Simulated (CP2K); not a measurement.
P2W under changes of volume

One of the cells (14.638 Å³/atom); the others are scaled copies at fixed shape and fractional positions:

```xyz
6
Lattice="5.8000 0.0000 0.0000 -4.9365 3.0448 0.0000 0.0000 0.0000 4.9732" Properties=species:S:1:pos:R:3 pbc="T T T"
W    -3.9365    2.7612    2.4866
W     4.8000    0.2836    0.0000
P    -1.7370    2.1375    1.4935
P     2.6005    0.9074    3.9801
P    -0.3209    1.7359    3.0670
P     1.1844    1.3090    0.5804
```

| Property | Result |
| --- | --- |
| Program | CP2K 2026.2 |
| Functional | PBEsol |
| Potentials or basis | POTENTIAL_UZH W GTH-PBE-q14, P GTH-PBE-q5; TZVP-MOLOPT-PBE-GTH basis |
| Density cutoff | 6123 eV |
| k mesh | 9 × 9 × 6 |
| Occupations | fermi-dirac, width 0.05 eV |
| Spin | no spin polarisation |

```tsv
volume (Å³/atom)	energy over the lowest point (meV/atom)	pressure (GPa)	largest force (eV/Å)
13.760	33.35	14.0	0.699
14.052	12.90	8.5	0.553
14.345	2.11	3.4	0.421
14.638	0.00	-1.0	0.308
14.931	5.67	-5.1	0.274
15.223	18.32	-8.7	0.321
15.516	?	?	?
```

Problem. What does the run at 15.516 Å³/atom give?

Solution. Energy over the lowest point 37.24 meV/atom; pressure -11.9 GPa; largest force 0.367 eV/Å.

Worked out: A Birch-Murnaghan fit of order 3 (a polynomial in V^(-2/3)) to the other rows has its minimum at 14.57 Å³/atom with B0 = V·E''(V) = 218 GPa and B' = 4.4 at fixed shape and positions, which overstates the stiffness. It gives 37.26 meV/atom at 15.516 Å³/atom, against the run's 37.24, and -dE/dV = -12.0 GPa, against -11.9.

Energies are extrapolated to zero smearing.

Caveats: the potentials were made for another functional, which shifts forces and pressure; the basis of atomic orbitals isn't converged, which shifts pressures, moduli and gaps.

Cost: 7 timed runs behind this (PBEsol single point; inputs of 6 atoms) needed 55 s to 1.7 min of wall time each (median 62 s), on 3 MPI ranks of Arm Neoverse V1. Launch command: `OMP_NUM_THREADS=1 mpirun -n 3 cp2k.psmp -i p2w_eos.inp -o p2w_eos.out`. The hosts were shared with other jobs, which can slow a run.
